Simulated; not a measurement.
Input, command and steps of a relaxation.

```yaml
crystal:
  lattice:
    - [3.4072516506, 0.0, 0.0]
    - [0.0, 3.4072516506, 0.0]
    - [0.0, 0.0, 3.4072516506]
  atoms:
    - { symbol: Rb, position: [0.5, 0.5, 0.5] }
    - { symbol: Au, position: [0.0, 0.0, 0.0] }
basis:
  ecutwfc: 500
kpoints:
  mp_grid: { grid: [12, 12, 12] }
hamiltonian:
  xc: r2scan
scf:
  occupations: { method: gaussian, width: 0.1 }
output:
  forces: true
  stress: true
  eigenvalues: true
relax:
  adjacent_minimum: "off"
  f_tol: 0.008
  max_steps: 50
  cell: { stress_tol: 0.08, p_target: 50.0 }
```

```bash
dft run input.yaml --threads 1 --pin off --max-ram 2560MiB --backend cpu --events-out ev --progress --plain --runs-dir out
```

Theory: DFT r2SCAN, scalar-relativistic, plane waves, PAW.

Of 6 frames 6 are shown, positions in Å and forces in eV/Å; the SCF threshold varies from step to step. Steps run on the plane waves of an earlier cell, with a Pulay correction in the pressure. The basis is chosen afresh for the last frame, the zero of the energies, and at times for earlier ones too; energy and pressure step there, also at an unchanged geometry. The relaxation lowers the enthalpy F + PV at the target pressure, so the free energy itself can rise.

```xyz
2
Lattice="3.4073 0.0000 0.0000 0.0000 3.4073 0.0000 0.0000 0.0000 3.4073" Properties=species:S:1:pos:R:3:forces:R:3 pbc="T T T" step=1 free_energy_over_end_meV_per_atom=-392.20 pressure_GPa=35.86
Rb    1.7036    1.7036    1.7036    0.0000    0.0000    0.0000
Au    0.0000    0.0000    0.0000    0.0000    0.0000    0.0000
2
Lattice="3.2411 0.0000 0.0000 0.0000 3.2411 0.0000 0.0000 0.0000 3.2411" Properties=species:S:1:pos:R:3:forces:R:3 pbc="T T T" step=2 free_energy_over_end_meV_per_atom=461.68 pressure_GPa=67.09
Rb    1.6206    1.6206    1.6206    0.0000    0.0000    0.0000
Au    0.0000    0.0000    0.0000    0.0000    0.0000    0.0000
2
Lattice="3.3279 0.0000 0.0000 0.0000 3.3279 0.0000 0.0000 0.0000 3.3279" Properties=species:S:1:pos:R:3:forces:R:3 pbc="T T T" step=3 free_energy_over_end_meV_per_atom=-39.89 pressure_GPa=48.56
Rb    1.6639    1.6639    1.6639    0.0000    0.0000    0.0000
Au    0.0000    0.0000    0.0000    0.0000    0.0000    0.0000
2
Lattice="3.3208 0.0000 0.0000 0.0000 3.3208 0.0000 0.0000 0.0000 3.3208" Properties=species:S:1:pos:R:3:forces:R:3 pbc="T T T" step=4 free_energy_over_end_meV_per_atom=-3.81 pressure_GPa=49.88
Rb    1.6604    1.6604    1.6604    0.0000    0.0000    0.0000
Au    0.0000    0.0000    0.0000    0.0000    0.0000    0.0000
2
Lattice="3.3201 0.0000 0.0000 0.0000 3.3201 0.0000 0.0000 0.0000 3.3201" Properties=species:S:1:pos:R:3:forces:R:3 pbc="T T T" step=5 free_energy_over_end_meV_per_atom=-0.38 pressure_GPa=50.00
Rb    1.6601    1.6601    1.6601    0.0000    0.0000    0.0000
Au    0.0000    0.0000    0.0000    0.0000    0.0000    0.0000
2
Lattice="3.3201 0.0000 0.0000 0.0000 3.3201 0.0000 0.0000 0.0000 3.3201" Properties=species:S:1:pos:R:3:forces:R:3 pbc="T T T" step=6 free_energy_over_end_meV_per_atom=0.00 pressure_GPa=49.99
Rb    1.6601    1.6601    1.6601    0.0000    0.0000    0.0000
Au    0.0000    0.0000    0.0000    0.0000    0.0000    0.0000
```

Time: 51 s on 1 thread of Arm Neoverse V1, with other jobs on the host, peak memory 0.43 GiB.

Spin–orbit coupling is left out, which can shift energies with elements as heavy as these.